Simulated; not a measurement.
# CdTe: strain and displacement

```yaml
crystal:
  lattice:
    - [4.62467, 0.00000, 0.00000]
    - [-2.31233, 4.00508, 0.00000]
    - [0.00000, 0.00000, 10.49998]
  atoms:
    - { symbol: Cd, position: [0.00000, 0.49363, 0.66667] }
    - { symbol: Cd, position: [0.50637, 0.50637, 0.00000] }
    - { symbol: Cd, position: [0.49363, 0.00000, 0.33333] }
    - { symbol: Te, position: [0.00000, 0.49712, 0.16667] }
    - { symbol: Te, position: [0.50288, 0.50288, 0.50000] }
    - { symbol: Te, position: [0.49712, 0.00000, 0.83333] }
```

Atoms are numbered in the order listed.

Structure from Materials Project entry mp-1492 (possibly hypothetical), not relaxed further.

Spin–orbit coupling is left out, though it moves levels of the heavy atoms by tenths of an eV or more.

Method: DFT, PBEsol, all-electron LAPW, scalar-relativistic.

Sampling and basis: a Γ-centred 9×9×4 k mesh, Fermi–Dirac smearing of 0.03 eV, basis error target 0.5 meV/atom, no spin polarisation.

The unchanged cell is at -2.67 GPa.

In a metal, stresses and small energies carry noise from the k mesh.

x, y and z are the Cartesian axes of the cell as listed; fractional coordinates follow a strain, and an engineering shear is twice the off-diagonal strain component.

**Question.** One change gave: energy change +3 meV/atom; stress change (xx, yy, zz, yz, xz, xy) 0.03, 0.07, 0.07, 0.52, 0.51, 0.43 GPa, compression positive; change of the force on Cd3 (0.023, 0.108, 0.094) eV/Å. Which change was it?
A. equal xy, yz and zx engineering shear strains of +3 %
B. equal xy, yz and zx engineering shear strains of -3 %
C. equal xy, yz and zx engineering shear strains of +1 %
D. equal xy, yz and zx engineering shear strains of -1 %
E. equal xy, yz and zx engineering shear strains of -2 %
F. equal xy, yz and zx engineering shear strains of +2 %

**Answer.** E. For equal xy, yz and zx engineering shear strains of -3 %: energy change +6 meV/atom; stress change (xx, yy, zz, yz, xz, xy) 0.08, 0.16, 0.16, 0.80, 0.78, 0.66 GPa, compression positive; change of the force on Cd3 (0.038, 0.173, 0.150) eV/Å. For equal xy, yz and zx engineering shear strains of -1 %: energy change under 1 meV/atom; stress change (xx, yy, zz, yz, xz, xy) 0.01, 0.02, 0.02, 0.25, 0.25, 0.21 GPa, compression positive; change of the force on Cd3 (0.011, 0.050, 0.044) eV/Å. For equal xy, yz and zx engineering shear strains of +2 %: energy change +3 meV/atom; stress change (xx, yy, zz, yz, xz, xy) 0.05, 0.05, 0.07, -0.48, -0.47, -0.39 GPa, compression positive; change of the force on Cd2 (0.115, -0.060, 0.039) eV/Å. For equal xy, yz and zx engineering shear strains of +1 %: energy change under 1 meV/atom; stress change (xx, yy, zz, yz, xz, xy) 0.01, 0.01, 0.02, -0.24, -0.24, -0.20 GPa, compression positive; change of the force on Cd2 (0.057, -0.030, 0.020) eV/Å. For equal xy, yz and zx engineering shear strains of +3 %: energy change +6 meV/atom; stress change (xx, yy, zz, yz, xz, xy) 0.10, 0.12, 0.15, -0.70, -0.69, -0.57 GPa, compression positive; change of the force on Cd2 (0.175, -0.091, 0.058) eV/Å.

Cost: 7 timed runs behind this (inputs of 6 atoms) took 1.8 to 15 min of wall time each (median 13 min), on 2 threads of various Arm Neoverse and Intel Xeon processors. Launch command: `dft run input.yaml --threads 2 --pin off --max-ram 8192MiB --backend cpu --events-out ev --progress --plain --runs-dir out`. The hosts were shared, and the program was a development build.
